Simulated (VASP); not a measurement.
Here is a VASP 6.6.1 calculation.

File INCAR:

```
PREC = Accurate
ENCUT = 520
EDIFF = 1E-7
ISMEAR = -1
SIGMA = 0.05
LREAL = False
LASPH = True
NELM = 80
ALGO = Normal
ISIF = 2
LWAVE = False
LCHARG = True
GGA = PE
LELF = True
LVHAR = True
NBANDS = 33
```

Contents of KPOINTS:

```
Automatic mesh
0
Gamma
  7 7 7
```

File POSCAR:

```
ScGe
1.0
    2.0048454203     -5.0508365081      0.0000000000
    2.0048454203      5.0508365081      0.0000000000
    0.0000000000      0.0000000000      3.7749544100
Ge Sc
2 2
Direct
    0.4104928300      0.5895071700      0.7500000000
    0.5895071700      0.4104928300      0.2500000000
    0.1369907300      0.8630092700      0.7500000000
    0.8630092700      0.1369907300      0.2500000000
```

Potentials or basis: VASP PAW PBE potentials, release 64 (Ge_d, Sc_sv).

Command:

```console
$ cat potpaw_PBE.64/Ge_d/POTCAR potpaw_PBE.64/Sc_sv/POTCAR > POTCAR
$ mpirun -np 1 vasp_std > vasp.out
```

(1) Estimate the band gap on the k mesh.

(2) What does it give for the largest force?

## Answers

(1) none (metal or under the smearing width).

(2) 0.066 eV/Å.

Timing: the PBE single point behind this (4 atoms in its input) took 1.8 min of wall time on one MPI rank of AMD EPYC 9R45 (Zen 5). The host was shared with other jobs, which can slow a run.
